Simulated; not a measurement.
NbIr: single point with PBE

Crystal: NbIr.

```
Ir Nb
1.0
     2.85035    0.00000    0.00000
     0.00000    2.85035    0.00000
     0.00000    0.00000    3.86100
Ir Nb
1 1
Direct
  0.00000 0.00000 0.00000
  0.50000 0.50000 0.50000
```

| Property | Result |
| --- | --- |
| Program | unnamed code |
| Task | single point |
| Functional | PBE |
| Potentials or basis | built-in PAW |
| Cutoff | 420 eV (not typed: the program's choice for these potentials) |
| k mesh | 13 × 13 × 10 |
| Occupations | fermi-dirac, width 0.05 eV |
| Spin | no spin polarisation |

```json
{
 "Pressure": "6.5 GPa",
 "Band gap on the k mesh": "none (metal or under the smearing width)"
}
```

Stress tensor (GPa, compression positive):
```
6.31 0.00 0.00
0.00 6.31 0.00
0.00 0.00 6.86
```

Levels at points of the mesh, in eV from the Fermi level:
```
            k point  band 13  band 14  band 15  band 16  band 17  band 18
 (0.00, 0.00, 0.00)    -2.29    -0.99    -0.31     1.48     3.81     4.40
(0.00, 0.00, -0.50)    -2.01    -1.36    -1.36    -0.07     0.93     1.74
```

Run time: 1.9 s on 2 threads of Arm Neoverse V2, with other jobs on the host, peak memory 0.37 GiB.

Spin-orbit coupling is left out, which matters for the levels of Ir.
